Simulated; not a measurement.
Crystal: EuF2.

```xyz
3
Lattice="0.0000 2.8980 2.8980 2.8980 0.0000 2.8980 2.8980 2.8980 0.0000" Properties=species:S:1:pos:R:3 pbc="T T T"
Eu    0.0000    0.0000    0.0000
F     4.3470    4.3470    4.3470
F     1.4490    1.4490    1.4490
```

* Program: an electronic-structure code
* Task: single point
* Functional: PBE
* Potentials or basis: built-in PAW
* Cutoff: 420 eV (not typed: the program's choice for these potentials)
* k mesh: 8 × 8 × 8
* Occupations: fermi-dirac, width 0.05 eV
* Spin: collinear spin, ferromagnetic start
* Starting moments: [7.0, 0.0, 0.0] μB

On this cell: pressure 3.1 GPa; largest force zero by symmetry; net moment 7.00 μB per cell; site moments Eu +6.73; F +0.00 μB; band gap on the k mesh none (metal or under the smearing width).

The same run follows on a disturbed copy (atoms moved at random, drawn with an rms of 0.05 Å):

```
CELL_PARAMETERS angstrom
0.00000 2.89800 2.89800
2.89800 0.00000 2.89800
2.89800 2.89800 0.00000
ATOMIC_POSITIONS crystal
Eu 0.00434 0.98910 0.01195
F 0.74730 0.73899 0.75905
F 0.24464 0.25745 0.24902
```

**Question.** What changes?

**Answer.** The energy (extrapolated to zero smearing) moves by +3.3 meV/atom; pressure 3.2 GPa; largest force 0.259 eV/Å; net moment 7.00 μB per cell; site moments Eu +6.70; F +0.00 μB; band gap on the k mesh none (metal or under the smearing width).

Forces in eV/Å, atoms in the order of the input:
```
Eu   0.034 -0.174  0.021
F    0.059 -0.021  0.124
F   -0.093  0.194 -0.145
```

Stress tensor (GPa, compression positive):
```
 3.17 -0.55  0.44
-0.55  3.15 -0.31
 0.44 -0.31  3.19
```

Caveats: spin-orbit coupling is left out, which moves the levels of the heavy elements; a cell with one magnetic atom can't hold antiferromagnetic order, which such compounds often take; without U or exact exchange the f levels are misplaced, which can close gaps and shift moments and volumes.

Time and hardware: of two timed runs behind this (PBE single point; inputs of 3 atoms), the shorter took 3.7 s of wall time and the longer 50 s, on 2 threads of Arm Neoverse V1. Launch command: `dft run input.yaml --threads 2 --pin off --max-ram 5120MiB --backend cpu --events-out ev --progress --plain --runs-dir out`. The hosts were shared with other jobs. The program was a development build.
